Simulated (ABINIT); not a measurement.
Crystal: LaSe.

```
La Se
1.0
     0.00000    3.03000    3.03000
     3.03000    0.00000    3.03000
     3.03000    3.03000    0.00000
La Se
1 1
Direct
  0.00000 0.00000 0.00000
  0.50000 0.50000 0.50000
```

Base run:

* Program: ABINIT 10.8.3 (patched build)
* Functional: PBEsol
* Potentials or basis: JTH PAW PBE v2.0
* Cutoff: 680 eV
* k mesh: 6 × 6 × 6
* Occupations: fermi-dirac, width 0.05 eV
* Spin: no spin polarisation

Its results: band gap on the k mesh none (metal or under the smearing width); pressure -1.4 GPa.

Problem. The run is repeated on the same cell with these changes: functional from PBEsol to PBE; k mesh from 6 × 6 × 6 to 5 × 5 × 5. What comes out?

Solution. Band gap on the k mesh none (metal or under the smearing width); pressure 1.8 GPa.

Several settings changed at once, so the effect can't be laid on one alone.

Caveats: the PAW data sets were made with another functional, which shifts forces and pressure a little (some runs).

Wall time of the runs with 2 atoms in the input: PBE single point, 17 s; PBEsol single point, 25 s. They ran on one thread of Arm Neoverse V1. Launch command: `abinit run.abi > log 2>&1`. The times give a sense of scale, and aren't a controlled comparison. The hosts were shared with other jobs, which can slow a run.
